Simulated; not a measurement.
A relaxation computed with an electronic-structure code, from input to last step.

```yaml
crystal:
  lattice:
    - [-5.9977226018, 5.9977226018, 0.0]
    - [0.0, 5.9977226018, -5.9977226018]
    - [-5.9977226018, 0.0, -5.9977226018]
  atoms:
    - { symbol: Ru, position: [0.0002982184, 0.9965854358, 0.0016464741] }
    - { symbol: Ru, position: [0.4970436043, 0.4974568493, 0.50419528] }
    - { symbol: Ru, position: [0.4982835403, 0.4966077836, 0.0021719067] }
    - { symbol: Ru, position: [0.9972468497, 0.0021393867, 0.4961468633] }
    - { symbol: Ru, position: [0.5020393519, 0.0023286175, 0.9955537749] }
    - { symbol: Ru, position: [0.9955631413, 0.5047621153, 0.5024573042] }
    - { symbol: Ru, position: [0.4999440563, 0.9986786096, 0.4999462374] }
    - { symbol: Ru, position: [0.9953986228, 0.4958545591, 0.0063826587] }
    - { symbol: Se, position: [0.6882357513, 0.6912694699, 0.9316862027] }
    - { symbol: Se, position: [0.188765763, 0.1877259334, 0.4344936544] }
    - { symbol: Se, position: [0.1854325719, 0.4356899343, 0.6855863553] }
    - { symbol: Se, position: [0.6891414843, 0.9310474547, 0.1898826687] }
    - { symbol: Se, position: [0.4337117593, 0.6880395131, 0.6841429168] }
    - { symbol: Se, position: [0.9340842956, 0.1876693629, 0.19032187] }
    - { symbol: Se, position: [0.1973024768, 0.6848015977, 0.1910807042] }
    - { symbol: Se, position: [0.8082406358, 0.815078986, 0.5695232464] }
    - { symbol: Se, position: [0.3084980898, 0.3113460601, 0.0669518713] }
    - { symbol: Se, position: [0.3134728749, 0.0620104445, 0.8130488231] }
    - { symbol: Se, position: [0.8102400804, 0.5628221777, 0.3117527189] }
    - { symbol: Se, position: [0.0701515537, 0.8123433793, 0.8097402927] }
    - { symbol: Se, position: [0.5713864132, 0.3089764764, 0.3060262759] }
    - { symbol: Se, position: [0.8133118887, 0.3092874482, 0.8114660957] }
    - { symbol: Se, position: [0.3080709282, 0.805727754, 0.3126262034] }
  symmetry: { detect: false }
basis:
  ecutwfc: 420
kpoints:
  mp_grid: { grid: [2, 2, 2], shift: [0.5, 0.5, 0.5] }
hamiltonian:
  xc: pbe
scf:
  occupations: { method: gaussian, width: 0.1 }
  lower_state_search: "off"
output:
  forces: true
  stress: true
  eigenvalues: true
relax:
  adjacent_minimum: "off"
  f_tol: 0.04
  max_steps: 50
  cell: { stress_tol: 0.3 }
```

```bash
dft run input.yaml --threads 4 --pin off --max-ram 9216MiB --backend cpu --events-out ev --progress --plain --runs-dir out
```

All numbers below come from an electronic-structure code, DFT PBE, scalar-relativistic, plane waves, PAW.

Of 7 frames 7 are shown, positions in Å and forces in eV/Å; the SCF threshold varies from step to step. Steps run on the plane waves of an earlier cell, with a Pulay correction in the pressure. The basis is chosen afresh for the last frame, the zero of the energies, and can be on the way; energy and pressure step there, also at an unchanged geometry.

```xyz
23
Lattice="-5.9977 5.9977 0.0000 0.0000 5.9977 -5.9977 -5.9977 0.0000 -5.9977" Properties=species:S:1:pos:R:3:forces:R:3 pbc="T T T" step=1 free_energy_over_end_meV_per_atom=25.81 pressure_GPa=-1.14
Ru   -0.0117    5.9790   -5.9871   -0.2880    0.3600    0.0020
Ru   -6.0052    5.9647   -6.0076    1.1130    0.4970   -0.2130
Ru   -3.0016    5.9671   -2.9915    0.1090    0.5040    0.0580
Ru   -8.9570    5.9940   -2.9886   -0.8740    0.5830    0.5770
Ru   -8.9821    3.0251   -5.9850   -0.7440   -1.1630   -0.4860
Ru   -8.9847    8.9985   -6.0410   -0.1880    0.1120    0.6010
Ru   -5.9971    8.9883   -8.9883    0.0600   -0.0880    0.0590
Ru   -6.0084    8.9441   -3.0123    0.2140    0.8170    0.1980
Se   -9.7158    8.2739   -9.7340   -0.1370   -0.1030    0.1380
Se   -3.7381    2.2581   -3.7319    0.2260    0.0950    0.1210
Se   -5.2241    3.7253   -6.7251   -0.6200   -0.3670   -0.1240
Se   -5.2721    9.7174   -6.7230    0.0900   -0.1160    0.1130
Se   -6.7046    6.7280   -8.2300   -0.2220   -0.1560   -0.3040
Se   -6.7439    6.7280   -2.2671    0.3340   -0.1390    0.1230
Se   -2.3294    5.2906   -5.2533    0.8920   -0.6910    0.0470
Se   -8.2634    9.7362   -8.3045    0.1180   -0.0750   -0.0150
Se   -2.2518    3.7177   -2.2689   -0.0600    0.0190    0.1830
Se   -6.7566    2.2520   -5.2484    0.3370    0.5760   -0.1900
Se   -6.7294    8.2352   -5.2455   -0.1370   -0.0810   -0.2490
Se   -5.2773    5.2930   -9.7288    0.2380   -0.5500    0.0150
Se   -5.2625    5.2802   -3.6886   -0.5610   -0.3200   -0.3980
Se   -9.7450    6.7330   -6.7220    0.4760   -0.5270    0.2280
Se   -3.7228    6.6803   -6.7076   -0.3760    0.8130   -0.4860
23
Lattice="-5.9722 5.9723 0.0006 0.0089 5.9805 -5.9811 -5.9754 -0.0038 -5.9761" Properties=species:S:1:pos:R:3:forces:R:3 pbc="T T T" step=2 free_energy_over_end_meV_per_atom=7.84 pressure_GPa=0.45
Ru    0.0240    6.0200   -5.9710   -0.0640   -0.6570   -0.2300
Ru   -5.8662    6.0086   -6.0572   -0.3360   -0.2900    0.0520
Ru   -3.0069    5.9626   -3.0103    0.3400   -0.0200    0.2500
Ru   -8.9686    6.0148   -2.9135   -0.0770    0.1460    0.0050
Ru   -9.0282    2.8974   -5.9893   -0.0660    0.3930    0.1060
Ru   -8.9937    8.9487   -5.9691    0.5650   -0.0330    0.0590
Ru   -5.9808    8.9456   -8.9476   -0.1510    0.3920   -0.3320
Ru   -6.0026    8.9662   -3.0031    0.2990   -0.1540    0.1580
Se   -9.7118    8.2436   -9.6749    0.0070   -0.5090   -0.0770
Se   -3.7119    2.2863   -3.6636   -0.1390   -0.1070   -0.1630
Se   -5.2564    3.6958   -6.7223    0.3120    0.1650   -0.0620
Se   -5.2700    9.6924   -6.6900   -0.0990   -0.2560   -0.1170
Se   -6.6803    6.6618   -8.2836    0.1550    0.3520    0.0270
Se   -6.6855    6.7067   -2.2697    0.0130    0.1280    0.3300
Se   -2.2177    5.2188   -5.2439   -0.1680    0.1120    0.1910
Se   -8.2422    9.7067   -8.2456   -0.0670   -0.1520   -0.0500
Se   -2.2571    3.7373   -2.2137   -0.2010   -0.0740   -0.3240
Se   -6.7253    2.3180   -5.2526   -0.0440   -0.3370    0.0810
Se   -6.7216    8.2074   -5.2423   -0.0250    0.1530   -0.2150
Se   -5.2060    5.2152   -9.7310   -0.1220    0.4300    0.1650
Se   -5.2887    5.2217   -3.7459    0.1870    0.3020    0.0450
Se   -9.5719    6.5861   -6.6156   -0.0210    0.0100    0.2360
Se   -3.6666    6.6933   -6.6975   -0.2950    0.0040   -0.1380
23
Lattice="-5.9836 5.9758 0.0136 0.0106 5.9728 -5.9856 -5.9798 -0.0098 -5.9848" Properties=species:S:1:pos:R:3:forces:R:3 pbc="T T T" step=3 free_energy_over_end_meV_per_atom=1.30 pressure_GPa=-0.17
Ru    0.0168    5.9466   -5.9771   -0.0960    0.0940    0.0400
Ru   -5.9004    5.9941   -6.0464   -0.0540    0.0850   -0.0370
Ru   -2.9674    5.9562   -2.9780   -0.0490    0.0680   -0.0110
Ru   -9.0094    6.0475   -2.8962   -0.0380   -0.0590   -0.1210
Ru   -9.0545    2.9021   -6.0026   -0.0060   -0.0280   -0.1380
Ru   -8.9528    8.9470   -5.9555   -0.1240    0.0040    0.0030
Ru   -5.9967    8.9802   -9.0028   -0.0250   -0.0610    0.0840
Ru   -5.9741    8.9483   -2.9693   -0.0760    0.1320   -0.0490
Se   -9.7125    8.1748   -9.6828   -0.0230    0.2020    0.0500
Se   -3.7390    2.2902   -3.7054    0.0870    0.0330   -0.0130
Se   -5.2124    3.6898   -6.7169   -0.0940   -0.0710   -0.1080
Se   -5.2929    9.6532   -6.7237    0.0520    0.1570    0.0910
Se   -6.6740    6.7157   -8.2742   -0.1760   -0.1680   -0.0680
Se   -6.7011    6.7119   -2.2108    0.0670    0.0020   -0.0780
Se   -2.2477    5.2311   -5.2397    0.1380   -0.1260    0.0550
Se   -8.2692    9.6982   -8.2755    0.0490    0.0150    0.0200
Se   -2.2635    3.7129   -2.2561   -0.0160    0.0260    0.1600
Se   -6.7392    2.2746   -5.2806    0.0740    0.0820    0.0380
Se   -6.7159    8.2203   -5.2326    0.0010   -0.1190   -0.1120
Se   -5.2420    5.2361   -9.7114    0.1140   -0.0130    0.0090
Se   -5.2783    5.2745   -3.7309   -0.0740   -0.0940   -0.0060
Se   -9.5511    6.5384   -6.5529    0.1470   -0.1340    0.0870
Se   -3.7241    6.7006   -6.7157    0.1230   -0.0270    0.1030
23
Lattice="-5.9595 5.9589 0.0416 0.0405 5.9578 -5.9599 -5.9596 -0.0417 -5.9610" Properties=species:S:1:pos:R:3:forces:R:3 pbc="T T T" step=4 free_energy_over_end_meV_per_atom=1.20 pressure_GPa=-0.12
Ru    0.0379    5.9377   -5.9393    0.1340   -0.0520    0.0140
Ru   -5.8793    5.9786   -6.0314    0.0310   -0.1170    0.0600
Ru   -2.9474    5.9369   -2.9531    0.0350   -0.0480    0.0770
Ru   -8.9883    6.0222   -2.8750    0.1160   -0.0070    0.0570
Ru   -9.0315    2.8680   -5.9857    0.0390    0.0080    0.1350
Ru   -8.9057    8.9081   -5.8984    0.0640   -0.0890    0.0060
Ru   -5.9592    8.9487   -8.9527    0.0290   -0.0110   -0.0060
Ru   -5.9443    8.9377   -2.9396    0.0230   -0.0560    0.0150
Se   -9.6605    8.1462   -9.6162   -0.0160   -0.0370   -0.0380
Se   -3.7213    2.2853   -3.6866   -0.0150    0.0150    0.0160
Se   -5.1926    3.6509   -6.7012    0.0000    0.0470    0.0100
Se   -5.2507    9.6457   -6.6768   -0.0460   -0.0540   -0.0110
Se   -6.6568    6.6697   -8.2497    0.0730    0.0320   -0.0250
Se   -6.6605    6.6931   -2.1880   -0.0470    0.0210   -0.0090
Se   -2.2082    5.1964   -5.2028   -0.0510    0.0630   -0.0260
Se   -8.2162    9.6632   -8.2152   -0.0080   -0.0180    0.0130
Se   -2.2505    3.7056   -2.2275   -0.0480   -0.0560   -0.0950
Se   -6.7101    2.2543   -5.2544   -0.0220   -0.0320    0.0150
Se   -6.6709    8.1846   -5.2096    0.0380    0.0740   -0.0130
Se   -5.1942    5.2003   -9.6703   -0.0770    0.0650    0.0560
Se   -5.2634    5.2487   -3.7092    0.0270    0.0070    0.0120
Se   -9.3927    6.3821   -6.3879   -0.2250    0.2230   -0.2060
Se   -3.6765    6.6678   -6.6730   -0.0540    0.0230   -0.0590
23
Lattice="-5.9803 5.9805 -0.0007 -0.0004 5.9809 -5.9783 -5.9796 0.0014 -5.9773" Properties=species:S:1:pos:R:3:forces:R:3 pbc="T T T" step=5 free_energy_over_end_meV_per_atom=0.52 pressure_GPa=0.20
Ru    0.0094    5.9630   -5.9647   -0.1140    0.0500   -0.0120
Ru   -5.9094    6.0008   -6.0518   -0.0380    0.0750   -0.0060
Ru   -2.9789    5.9621   -2.9766   -0.0470    0.0350   -0.0790
Ru   -8.9968    6.0569   -2.9135   -0.0770   -0.0340   -0.0700
Ru   -9.0508    2.9148   -5.9975   -0.0100    0.0180   -0.1000
Ru   -8.9582    8.9558   -5.9661   -0.0560    0.0870   -0.0210
Ru   -6.0052    8.9910   -8.9904   -0.0240   -0.0040    0.0100
Ru   -5.9842    8.9668   -2.9883   -0.0220    0.0300   -0.0200
Se   -9.7246    8.2062   -9.6795    0.0230    0.0410    0.0670
Se   -3.7331    2.2961   -3.7068    0.0090    0.0020    0.0580
Se   -5.2251    3.7020   -6.7235   -0.0040   -0.0700   -0.0090
Se   -5.2950    9.6818   -6.7164    0.0240   -0.0190    0.0110
Se   -6.6969    6.7190   -8.2745    0.0100   -0.0270   -0.0040
Se   -6.6990    6.7272   -2.2308    0.0800   -0.0160    0.0080
Se   -2.2461    5.2308   -5.2313    0.0330   -0.0390    0.0230
Se   -8.2691    9.7129   -8.2733   -0.0010    0.0530   -0.0090
Se   -2.2768    3.7200   -2.2489    0.0650    0.0320    0.0480
Se   -6.7312    2.2899   -5.2721   -0.0170    0.0340   -0.0050
Se   -6.7195    8.2261   -5.2575   -0.0090   -0.0280    0.0330
Se   -5.2424    5.2613   -9.6997    0.0300   -0.0700   -0.0160
Se   -5.2853    5.2726   -3.7310   -0.0340   -0.0030   -0.0640
Se   -9.5439    6.5473   -6.5474    0.1030   -0.0900    0.0890
Se   -3.7263    6.7095   -6.7078    0.0770   -0.0560    0.0700
23
Lattice="-5.9732 5.9731 0.0151 0.0151 5.9731 -5.9733 -5.9734 -0.0153 -5.9735" Properties=species:S:1:pos:R:3:forces:R:3 pbc="T T T" step=6 free_energy_over_end_meV_per_atom=-0.03 pressure_GPa=-0.01
Ru    0.0185    5.9548   -5.9582   -0.0120    0.0030   -0.0050
Ru   -5.8987    5.9920   -6.0461   -0.0030    0.0020   -0.0010
Ru   -2.9681    5.9553   -2.9706   -0.0050    0.0010   -0.0150
Ru   -8.9939    6.0427   -2.9006   -0.0030    0.0050    0.0010
Ru   -9.0448    2.8968   -5.9951   -0.0020    0.0050   -0.0060
Ru   -8.9420    8.9406   -5.9426   -0.0010    0.0160   -0.0060
Ru   -5.9886    8.9749   -8.9783   -0.0040    0.0060   -0.0040
Ru   -5.9693    8.9561   -2.9710   -0.0070    0.0050   -0.0020
Se   -9.7003    8.1866   -9.6573   -0.0020   -0.0120    0.0090
Se   -3.7283    2.2931   -3.6960   -0.0030   -0.0010    0.0020
Se   -5.2151    3.6807   -6.7170    0.0090   -0.0080   -0.0010
Se   -5.2798    9.6661   -6.7027    0.0010   -0.0040   -0.0040
Se   -6.6798    6.6993   -8.2694    0.0050    0.0060    0.0000
Se   -6.6829    6.7138   -2.2164    0.0110   -0.0010    0.0080
Se   -2.2315    5.2177   -5.2210    0.0110   -0.0080    0.0110
Se   -8.2501    9.6981   -8.2527   -0.0010   -0.0030    0.0010
Se   -2.2646    3.7165   -2.2402   -0.0100    0.0010   -0.0110
Se   -6.7268    2.2762   -5.2667    0.0010    0.0000    0.0000
Se   -6.7030    8.2104   -5.2392   -0.0030    0.0100   -0.0110
Se   -5.2243    5.2359   -9.6931   -0.0080    0.0120   -0.0010
Se   -5.2774    5.2637   -3.7278   -0.0050   -0.0010    0.0000
Se   -9.4975    6.4956   -6.4989    0.0210   -0.0240    0.0240
Se   -3.7050    6.6914   -6.6948    0.0100   -0.0110    0.0110
23
Lattice="-5.9732 5.9731 0.0151 0.0151 5.9731 -5.9733 -5.9734 -0.0153 -5.9735" Properties=species:S:1:pos:R:3:forces:R:3 pbc="T T T" step=7 free_energy_over_end_meV_per_atom=0.00 pressure_GPa=-0.01
Ru    0.0185    5.9548   -5.9582   -0.0120    0.0030   -0.0050
Ru   -5.8987    5.9920   -6.0461   -0.0030    0.0020   -0.0010
Ru   -2.9681    5.9553   -2.9706   -0.0050    0.0010   -0.0150
Ru   -8.9939    6.0427   -2.9006   -0.0030    0.0050    0.0010
Ru   -9.0448    2.8968   -5.9951   -0.0020    0.0050   -0.0060
Ru   -8.9420    8.9406   -5.9426   -0.0010    0.0160   -0.0060
Ru   -5.9886    8.9749   -8.9783   -0.0040    0.0060   -0.0040
Ru   -5.9693    8.9561   -2.9710   -0.0070    0.0050   -0.0020
Se   -9.7003    8.1866   -9.6573   -0.0020   -0.0120    0.0090
Se   -3.7283    2.2931   -3.6960   -0.0030   -0.0010    0.0020
Se   -5.2151    3.6807   -6.7170    0.0090   -0.0080   -0.0010
Se   -5.2798    9.6661   -6.7027    0.0010   -0.0040   -0.0040
Se   -6.6798    6.6993   -8.2694    0.0050    0.0060    0.0000
Se   -6.6829    6.7138   -2.2164    0.0110   -0.0010    0.0080
Se   -2.2315    5.2177   -5.2210    0.0110   -0.0080    0.0110
Se   -8.2501    9.6981   -8.2527   -0.0010   -0.0030    0.0010
Se   -2.2646    3.7165   -2.2402   -0.0100    0.0010   -0.0110
Se   -6.7268    2.2762   -5.2667    0.0010    0.0000    0.0000
Se   -6.7030    8.2104   -5.2392   -0.0030    0.0100   -0.0110
Se   -5.2243    5.2359   -9.6931   -0.0080    0.0120   -0.0010
Se   -5.2774    5.2637   -3.7278   -0.0050   -0.0010    0.0000
Se   -9.4975    6.4956   -6.4989    0.0210   -0.0240    0.0240
Se   -3.7050    6.6914   -6.6948    0.0100   -0.0110    0.0110
```

The run took 81 s on 4 threads of Intel(R) Xeon(R) Platinum 8375C CPU @ 2.90GHz (Ice Lake) (shared host), peak memory 2.2 GiB.

The k mesh is coarse.